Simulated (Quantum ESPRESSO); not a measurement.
Crystal: NiPt.

```
CELL_PARAMETERS angstrom
2.70994 0.00000 0.00000
0.00000 2.70994 0.00000
0.00000 0.00000 3.57832
ATOMIC_POSITIONS crystal
Pt 0.00000 0.00000 0.00000
Ni 0.50000 0.50000 0.50000
```

The cell comes from a database or a generator and needn't be the stable form of this composition.

Base run:

| Property | Result |
| --- | --- |
| Program | Quantum ESPRESSO 7.5 |
| Functional | PBEsol |
| Potentials or basis | GBRV 1.5 PBEsol |
| Cutoff | 612 eV |
| Density cutoff | 4898 eV |
| k mesh | 8 × 8 × 7 |
| Occupations | fermi-dirac, width 0.05 eV |
| Spin | collinear spin, ferromagnetic start |
| Starting moments | [0.0, 1.0] μB |
| Hubbard terms | Ni d U = 8 eV, Pt d U = 8 eV |

Its results: band gap on the k mesh none (metal or under the smearing width); pressure 21.2 GPa; net moment 1.74 μB per cell; site moments Pt +0.18; Ni +1.63 μB.

Q: The run is repeated on the same cell with these changes: hubbard terms from Ni d U = 8 eV, Pt d U = 8 eV to Ni d U = 1 eV, Pt d U = 1 eV. What comes out?

A: Band gap on the k mesh none (metal or under the smearing width); pressure -4.7 GPa; net moment 1.17 μB per cell; site moments Pt +0.37; Ni +0.85 μB.

Caveats: the U is typed as a test and isn't derived for this compound.

Cost: of two timed runs behind this (PBEsol+U single point; inputs of 2 atoms), the shorter needed 34 s of wall time and the longer 35 s, on 2 MPI ranks of AMD EPYC 7R43 (Zen 3). Launch command: `OMP_NUM_THREADS=1 mpirun -n 2 pw.x -nk 2 -in pw.in > pw.out`. The hosts were shared with other jobs, which can slow a run.
